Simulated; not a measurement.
# SnAs (Fm-3m): equation of state, part 2 of 2

Aim: the bulk modulus of SnAs (Fm-3m) from energies at several volumes around the relaxed one.

DFT r²SCAN, scalar-relativistic, plane waves, PAW. Earlier steps stand in the parts before.

### Step 4. Scaling the volume by 0.960

The COD entry's cell or inner coordinates are ideal or old and differ from later refinements, so a difference from it is no clean test against experiment.

input.yaml reads:

```yaml
crystal:
  lattice:
    - [0.0, 2.8357759853, 2.8357759853]
    - [2.8357759853, 0.0, 2.8357759853]
    - [2.8357759853, 2.8357759853, 0.0]
  atoms:
    - { symbol: Sn, position: [0.0, 0.0, 0.0] }
    - { symbol: As, position: [0.5, 0.5, 0.5] }
basis:
  ecutwfc: 500
  ecutrho_ratio: 4
kpoints:
  mp_grid: { grid: [14, 14, 14] }
hamiltonian:
  xc: r2scan
scf:
  occupations: { method: gaussian, width: 0.05 }
output:
  forces: true
  stress: true
  eigenvalues: true
```

The run is started by

```
$ dft run input.yaml --threads 1 --pin off --max-ram 2560MiB --backend cpu --events-out ev --progress --plain --runs-dir out
```

Output:

```text
Warning: RAYON_NUM_THREADS=1 ignored (pool sized by the plan → 1); use --threads N
Engine: dft, aarch64-unknown-linux-gnu
Pseudopotentials: kind: paw
Pseudopotential: Sn, paw, valence charge 14, recommended cutoff 500 eV (meta_gga), Sn.paw
Pseudopotential: As, paw, valence charge 15, recommended cutoff 500 eV (meta_gga), As.paw
Functional definition: r2SCAN
  parameter k0 = 0.174
  parameter k1 = 0.065
  parameter a1 = 4.9479
  exchange = r2scan_x(k0 = k0, k1 = k1, a1 = a1)
  correlation = r2scan_c
Crystal: 2 atoms, lattice volume = 45.608 Å³
Basis set: ecut = 500 eV, 1139 PW (Γ), exchange–correlation on 120×120×120 points (64 copies of the dense FFT grid, shifted against one another)
Bands: 19, of which v1, the nominal top of the filled ones, is band 15 counted from 1 (14 counted from 0)
Symmetry: 48 space group operations
Space group: Fm-3m (ITA 225), of the structure as read, at distance tolerance 3.6e-5 Å
k-points: 104 of 2744
Non-local potential: Sn, projectors of the file, l = 0: 2, l = 1: 2, l = 2: 2, l = 3: 2
Non-local potential: As, projectors of the file, l = 0: 2, l = 1: 2, l = 2: 3, l = 3: 1
PAW form: soft (Blöchl's): semilocal exchange-correlation on the pseudo side does not see the compensation charge
PAW frozen core: Sn, regenerated for the run's functional (the file was generated under x = pbe(κ = 0.804, μ = 0.2195149727645171), c = pbe(β = 0.06672455060314922))
PAW frozen core: As, regenerated for the run's functional (the file was generated under x = pbe(κ = 0.804, μ = 0.2195149727645171), c = pbe(β = 0.06672455060314922))
PAW one-centre angular grid: Sn, 590 points (default); XC on 249 of its mesh's 2787 points in the sphere
PAW one-centre angular grid: As, 590 points (default); XC on 160 Gauss nodes
Initial density: superposition of atomic densities (neutral atoms: chi_scale 0, normalization atom), corrected by the library's trained network
Initial wavefunctions: pseudopotential atomic-orbital guess
Functional: x = r2scan, c = r2scan; τ floored in thin density (d = 2e-4 eV/Å³)
SCF iter   1: F=—  HF=-10903.285376 eV  |F-HF|=—  |Δ(HF+E_count)|=         —  Δρ=5.06e-3  dr2=7.87e-3  dr2_τ=2.14e-3  ethr=1.77e-3  ⟨swp⟩=6.0  Hψ=9684  notcnv=0
preconditioner: auto → Kerker (q_TF=auto, 2.530 Å⁻¹)  [metal: Δε(μ)=0.041 eV  Ē_g=19.411 eV  σ=0.050 eV  W_gap=0.43  n_scr=14 (ndim 8)  ℏωp=24.0 eV  f_vac=0.000  D(μ)=0.52/eV (n_scr^D=0)]
SCF iter   2: F=—  HF=-10903.307379 eV  |F-HF|=—  |Δ(HF+E_count)|=   2.20e-2  Δρ=2.64e-3  dr2=2.86e-3  dr2_τ=2.78e-5  ethr=2.71e-5  ⟨swp⟩=2.0  Hψ=4740  notcnv=0  defer=44
SCF iter   3: F=—  HF=-10903.307224 eV  |F-HF|=—  |Δ(HF+E_count)|=   1.55e-4  Δρ=1.29e-3  dr2=8.16e-4  dr2_τ=6.15e-6  ethr=9.86e-6  ⟨swp⟩=1.0  Hψ=1933  notcnv=0  defer=44
SCF iter   4: F=—  HF=-10903.307152 eV  |F-HF|=—  |Δ(HF+E_count)|=   7.14e-5  Δρ=2.18e-4  dr2=1.56e-5  dr2_τ=3.89e-7  ethr=2.81e-6  ⟨swp⟩=2.0  Hψ=2360  notcnv=0  defer=44
SCF iter   5: F=—  HF=-10903.307158 eV  |F-HF|=—  |Δ(HF+E_count)|=   6.07e-6  Δρ=6.66e-5  dr2=2.71e-6  dr2_τ=3.19e-8  ethr=5.39e-8  ⟨swp⟩=2.2  Hψ=2567  notcnv=0  defer=44
SCF iter   6: F=—  HF=-10903.307159 eV  |F-HF|=—  |Δ(HF+E_count)|=   3.51e-7  Δρ=1.95e-5  dr2=2.50e-7  dr2_τ=3.96e-9  ethr=9.36e-9  ⟨swp⟩=2.0  Hψ=2920  notcnv=0  defer=44
SCF iter   7: F=-10903.307159 eV  HF=-10903.307159 eV  |F-HF|=8.65e-9  |Δ(HF+E_count)|=   1.31e-8  Δρ=6.89e-6  dr2=3.31e-8  dr2_τ=3.03e-10  ethr=3.45e-10  ⟨swp⟩=6.4  Hψ=8392  notcnv=0
SCF 1 converged in 7 iterations: F = -10903.307159 eV  dr2 = 3.31e-8
SCF converged after 7 iterations
Free energy (F): -10903.307159 eV
Harris-Foulkes:  -10903.307159 eV  (|F-HF|=8.65e-9)
Internal energy: -10903.306478 eV  (E = F + TS)
E sigma→0 (E₀):  -10903.306818 eV
Entropy (-TS):   -0.000681 eV (-0.341 meV/atom)
Fermi energy:    11.531536 eV
--- Per-component energies (eV) ---
  E_band       = -306.203136
  E_kinetic    = 290.629400
  E_local      = -2433.294129  (includes V_loc(G=0)·N_el)
  E_nonlocal   = -702.753738
  E_hartree    = 1431.017396
  E_xc         = -449.648669
  E_vxc        = -189.765774  (∫ρ·V_xc dr)
  E_paw        = -6007.166338  (= ΣΔE_a)
  E_vpaw       = -143.984772  (= ΣTr[D̂ρ^β])
  E_aug_tail   = -0.000007  (compensation charges beyond the density's cutoff)
  E_vtau       = 10.933591  (kinetic-family band-sum trace: ∫τ·v_τ [+ j·A + Jᵃ·Aᵃ] dr)
  E_ewald      = -3031.368304
  E_core_change = -0.722088  (= ΣΔE_core)
  E_smearing   = -0.000681  (= −TS)
  E_closure    = 0.000000  (closes the sum)
  Σ components = -10903.307159   (vs F -10903.307159, Δ=0.00e0)
--- Forces (eV/Å), atoms counted from 1 ---
  atom   1  Sn    -0.00000000     0.00000000     0.00000000
  atom   2  As     0.00000000    -0.00000000    -0.00000000
  max |Σ_I F_I| component: 2.43e-30 eV/Å
--- Stress (GPa, compression-positive) ---
        3.225812      -0.000000       0.000000
        0.000000       3.225812      -0.000000
        0.000000      -0.000000       3.225812
  P = ⅓ Tr σ = 3.2258 GPa (32.258 kbar)
--- Band table (eV; the first three rows and the last of 104) ---
  k-point 0: bands = ["-24.8397", "-24.8397", "-24.8292", "-24.8292", "-24.8292", "-10.9303", "-10.9303", "-10.9196", "-10.9196", "-10.9196", "-2.5691", "9.2255", "10.1409", "10.1409", "10.1409", "17.4014", "17.4014", "17.4014", "17.8667"]
  k-point 1: bands = ["-24.8397", "-24.8397", "-24.8292", "-24.8291", "-24.8291", "-10.9311", "-10.9311", "-10.9194", "-10.9186", "-10.9186", "-2.5031", "8.3913", "10.1490", "10.1490", "10.8513", "16.9197", "16.9197", "16.9303", "17.9633"]
  k-point 2: bands = ["-24.8396", "-24.8396", "-24.8291", "-24.8290", "-24.8290", "-10.9336", "-10.9336", "-10.9189", "-10.9154", "-10.9154", "-2.3067", "7.1748", "10.1778", "10.1778", "11.6804", "16.0198", "16.0198", "16.2208", "18.0208"]
  k-point 103: bands = ["-24.8399", "-24.8387", "-24.8287", "-24.8281", "-24.8271", "-10.9770", "-10.9306", "-10.9147", "-10.9032", "-10.8823", "0.5334", "4.1269", "5.9571", "6.5035", "11.9093", "14.4493", "17.1482", "18.6726", "20.7176"]
```

It took 10 s on 1 thread of Arm Neoverse V1, shared host; peak memory 0.5 GiB.

Result: volume 22.804 Å³/atom, pressure 3.23 GPa, a metal on this mesh.

### Step 5. Volume × 1.040

input.yaml, as its differences from that of step 4:

```diff
@@ -2,5 +2,5 @@
   lattice:
-    - [0.0, 2.8357759853, 2.8357759853]
-    - [2.8357759853, 0.0, 2.8357759853]
-    - [2.8357759853, 2.8357759853, 0.0]
+    - [0.0, 2.9124554378, 2.9124554378]
+    - [2.9124554378, 0.0, 2.9124554378]
+    - [2.9124554378, 2.9124554378, 0.0]
   atoms:
```

The run is started by

```
$ dft run input.yaml --threads 1 --pin off --max-ram 2560MiB --backend cpu --events-out ev --progress --plain --runs-dir out
```

Output:

```text
Warning: RAYON_NUM_THREADS=1 ignored (pool sized by the plan → 1); use --threads N
[... 10 set-up lines as earlier in the session ...]
Crystal: 2 atoms, lattice volume = 49.409 Å³
Basis set: ecut = 500 eV, 1243 PW (Γ), exchange–correlation on 128×128×128 points (64 copies of the dense FFT grid, shifted against one another)
Bands: 19, of which v1, the nominal top of the filled ones, is band 15 counted from 1 (14 counted from 0)
[... 1 set-up line as earlier in the session ...]
Space group: Fm-3m (ITA 225), of the structure as read, at distance tolerance 3.7e-5 Å
k-points: 104 of 2744
[... 10 set-up lines as earlier in the session ...]
SCF iter   1: F=—  HF=-10903.296972 eV  |F-HF|=—  |Δ(HF+E_count)|=         —  Δρ=4.67e-3  dr2=7.34e-3  dr2_τ=1.32e-3  ethr=1.77e-3  ⟨swp⟩=6.0  Hψ=9648  notcnv=0
preconditioner: auto → none  [insulator: Δε(μ)=0.091 eV  Ē_g=19.005 eV  σ=0.050 eV  W_gap=0.80  n_scr=14 (ndim 8)  ℏωp=23.0 eV  f_vac=0.001  D(μ)=0.19/eV (n_scr^D=0)  ε∞_Penn≈2.5]
SCF iter   2: F=—  HF=-10903.309742 eV  |F-HF|=—  |Δ(HF+E_count)|=   1.28e-2  Δρ=1.87e-3  dr2=8.03e-4  dr2_τ=3.48e-5  ethr=2.53e-5  ⟨swp⟩=2.0  Hψ=4740  notcnv=0  defer=44
SCF iter   3: F=—  HF=-10903.309883 eV  |F-HF|=—  |Δ(HF+E_count)|=   1.40e-4  Δρ=8.19e-4  dr2=1.76e-4  dr2_τ=3.83e-6  ethr=2.77e-6  ⟨swp⟩=2.8  Hψ=3437  notcnv=0  defer=44
SCF iter   4: F=—  HF=-10903.309927 eV  |F-HF|=—  |Δ(HF+E_count)|=   4.46e-5  Δρ=1.56e-4  dr2=1.63e-5  dr2_τ=3.19e-7  ethr=6.06e-7  ⟨swp⟩=2.0  Hψ=2375  notcnv=0  defer=44
SCF iter   5: F=—  HF=-10903.309921 eV  |F-HF|=—  |Δ(HF+E_count)|=   6.14e-6  Δρ=2.39e-5  dr2=1.89e-7  dr2_τ=6.70e-9  ethr=5.61e-8  ⟨swp⟩=2.0  Hψ=2916  notcnv=0  defer=44
SCF iter   6: F=-10903.309921 eV  HF=-10903.309921 eV  |F-HF|=4.41e-9  |Δ(HF+E_count)|=   6.77e-8  Δρ=4.05e-6  dr2=4.70e-9  dr2_τ=1.24e-10  ethr=3.45e-10  ⟨swp⟩=7.0  Hψ=8431  notcnv=0
SCF 1 converged in 6 iterations: F = -10903.309921 eV  dr2 = 4.70e-9
SCF converged after 6 iterations
Free energy (F): -10903.309921 eV
Harris-Foulkes:  -10903.309921 eV  (|F-HF|=4.41e-9)
Internal energy: -10903.309644 eV  (E = F + TS)
E sigma→0 (E₀):  -10903.309782 eV
Entropy (-TS):   -0.000277 eV (-0.139 meV/atom)
Fermi energy:    10.152626 eV
--- Per-component energies (eV) ---
  E_band       = -339.487530
  E_kinetic    = 287.989724
  E_local      = -2557.731020  (includes V_loc(G=0)·N_el)
  E_nonlocal   = -702.993904
  E_hartree    = 1476.905107
  E_xc         = -448.464218
  E_vxc        = -188.136360  (∫ρ·V_xc dr)
  E_paw        = -6006.735137  (= ΣΔE_a)
  E_vpaw       = -143.348959  (= ΣTr[D̂ρ^β])
  E_aug_tail   = -0.000007  (compensation charges beyond the density's cutoff)
  E_vtau       = 10.923112  (kinetic-family band-sum trace: ∫τ·v_τ [+ j·A + Jᵃ·Aᵃ] dr)
  E_ewald      = -2951.558100
  E_core_change = -0.722088  (= ΣΔE_core)
  E_smearing   = -0.000277  (= −TS)
  E_closure    = 0.000000  (closes the sum)
  Σ components = -10903.309921   (vs F -10903.309921, Δ=0.00e0)
--- Forces (eV/Å), atoms counted from 1 ---
  atom   1  Sn    -0.00000000     0.00000000     0.00000000
  atom   2  As     0.00000000    -0.00000000    -0.00000000
  max |Σ_I F_I| component: 1.28e-30 eV/Å
--- Stress (GPa, compression-positive) ---
       -2.561960       0.000000       0.000000
       -0.000000      -2.561960      -0.000000
       -0.000000       0.000000      -2.561960
  P = ⅓ Tr σ = -2.5620 GPa (-25.620 kbar)
--- Band table (eV; the first three rows and the last of 104) ---
  k-point 0: bands = ["-26.0382", "-26.0382", "-26.0304", "-26.0304", "-26.0304", "-12.1460", "-12.1460", "-12.1392", "-12.1392", "-12.1392", "-3.1971", "7.3561", "8.9862", "8.9862", "8.9862", "15.7492", "15.7492", "15.7492", "16.6232"]
  k-point 1: bands = ["-26.0381", "-26.0381", "-26.0304", "-26.0303", "-26.0303", "-12.1465", "-12.1465", "-12.1391", "-12.1385", "-12.1385", "-3.1368", "6.8007", "8.9946", "8.9946", "9.4351", "15.3422", "15.3422", "15.3800", "16.6459"]
  k-point 2: bands = ["-26.0381", "-26.0381", "-26.0303", "-26.0302", "-26.0302", "-12.1483", "-12.1483", "-12.1386", "-12.1361", "-12.1361", "-2.9579", "5.7874", "9.0234", "9.0234", "10.1220", "14.5302", "14.5302", "14.7002", "16.6942"]
  k-point 103: bands = ["-26.0383", "-26.0375", "-26.0301", "-26.0297", "-26.0290", "-12.1776", "-12.1456", "-12.1354", "-12.1271", "-12.1121", "-0.5136", "3.0869", "5.1823", "5.6840", "10.5184", "12.9440", "15.8891", "17.2340", "18.7543"]
```

Wall time 12 s (1 thread of Arm Neoverse V1, shared host); peak memory 0.53 GiB.

Read off: volume 24.705 Å³/atom, pressure -2.56 GPa, metallic.

### Step 6. The fit

Energies have the smearing extrapolated to zero and count from the lowest point.

| volume (Å³/atom) | energy (meV/atom) | pressure (GPa) | gap (eV) |
| --- | --- | --- | --- |
| 22.804 | 9.32 | 3.23 | metal |
| 23.279 | 2.25 | 1.53 | metal |
| 23.754 | 0.00 | 0.00 | metal |
| 24.230 | 2.03 | -1.35 | metal |
| 24.705 | 7.84 | -2.56 | metal |

volume (Å³/atom), energy (meV/atom) and a bar:
```
    22.80        9.3 ##############################
    23.28        2.3 #######
    23.75        0.0 
    24.23        2.0 #######
    24.70        7.8 #########################
```

### Step 7. Outcome

The summary covers parts 1 to 2.

```
          quantity           value
                V0  23.758 Å³/atom
                B0          72 GPa
scatter of the fit  0.001 meV/atom
```

In words: The fitted minimum lies at 23.76 Å³/atom, and the bulk modulus is 72 GPa. One per cent of compression takes about 0.72 GPa. These are values at 0 K without zero-point motion. Spin–orbit coupling is left out, though the cell holds Sn; it can open a gap where p bands cross.
